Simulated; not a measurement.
Crystal: Al2O3.

```
CELL_PARAMETERS angstrom
2.39880 1.38495 4.46271
-2.39880 1.38495 4.46271
0.00000 -2.76990 4.46271
ATOMIC_POSITIONS crystal
Al 0.69320 0.69320 0.69320
Al 0.30680 0.30680 0.30680
Al 0.50000 0.50000 0.50000
Al 0.00000 0.00000 0.00000
O 0.10797 0.39604 0.72036
O 0.27964 0.89203 0.60396
O 0.60396 0.27964 0.89203
O 0.39604 0.72036 0.10797
O 0.72036 0.10797 0.39604
O 0.89203 0.60396 0.27964
```

Measurements of this composition are mostly on another form, of space group No. 167.

- Program: an electronic-structure code
- Task: relaxation of cell and atoms
- Functional: PBE
- Potentials or basis: built-in PAW
- Cutoff: 420 eV (not typed: the program's choice for these potentials)
- k mesh: 5 × 5 × 5
- Occupations: fermi-dirac, width 0.05 eV
- Spin: no spin polarisation

At the start: volume 8.90 Å³/atom.

Task: Where does the relaxation end?

Result: It ends after 8 steps and the volume is 9.21 Å³/atom (+3.6 %); space group R-3 (No. 148, to 0.05 Å).

The path:
| step | energy change (eV) | largest force (eV/Å) | volume (Å³) |
| --- | --- | --- | --- |
| 1 | 0.0000 | 0.2489 | 88.96 |
| 2 | -0.0432 | 0.1359 | 90.26 |
| 3 | -0.0580 | 0.0381 | 91.89 |
| 4 | -0.0578 | 0.0230 | 91.96 |
| 5 | -0.0580 | 0.0089 | 91.95 |
| 6 | -0.0772 | 0.0096 | 91.95 |
| 7 | -0.0765 | 0.0032 | 92.13 |
| 8 | -0.0774 | 0.0031 | 92.13 |

Final structure:
```cif
data_structure
_symmetry_space_group_name_H-M 'P 1'
_symmetry_Int_Tables_number 1
_cell_length_a 5.3198
_cell_length_b 5.3198
_cell_length_c 5.3198
_cell_angle_alpha 54.231
_cell_angle_beta 54.231
_cell_angle_gamma 54.231
_cell_volume 92.13
loop_
_atom_site_label
_atom_site_type_symbol
_atom_site_fract_x
_atom_site_fract_y
_atom_site_fract_z
_atom_site_occupancy
Al1 Al 0.69313 0.69313 0.69313 1
Al2 Al 0.30687 0.30687 0.30687 1
Al3 Al 0.50000 0.50000 0.50000 1
Al4 Al 0.00000 0.00000 0.00000 1
O1 O 0.10765 0.39626 0.72044 1
O2 O 0.27956 0.89235 0.60374 1
O3 O 0.60374 0.27956 0.89235 1
O4 O 0.39626 0.72044 0.10765 1
O5 O 0.72044 0.10765 0.39626 1
O6 O 0.89235 0.60374 0.27956 1
```

Caveat: the plane-wave basis is chosen anew once the cell has moved, so the energies of steps on either side of that aren't comparable; the pressure holds a Pulay correction of +0.8 GPa for the finite cutoff.

Time and hardware: a run of the PBE cell relaxation behind this (10 atoms in its input) took 7.2 s of wall time on 4 threads of Intel Xeon Platinum 8488C (Sapphire Rapids), with a peak memory of 0.51 GiB. The command was `dft run input.yaml --threads 4 --pin off --max-ram 11264MiB --backend cpu --events-out ev --progress --plain --runs-dir out`. The host was shared with other jobs. The program was a development build.
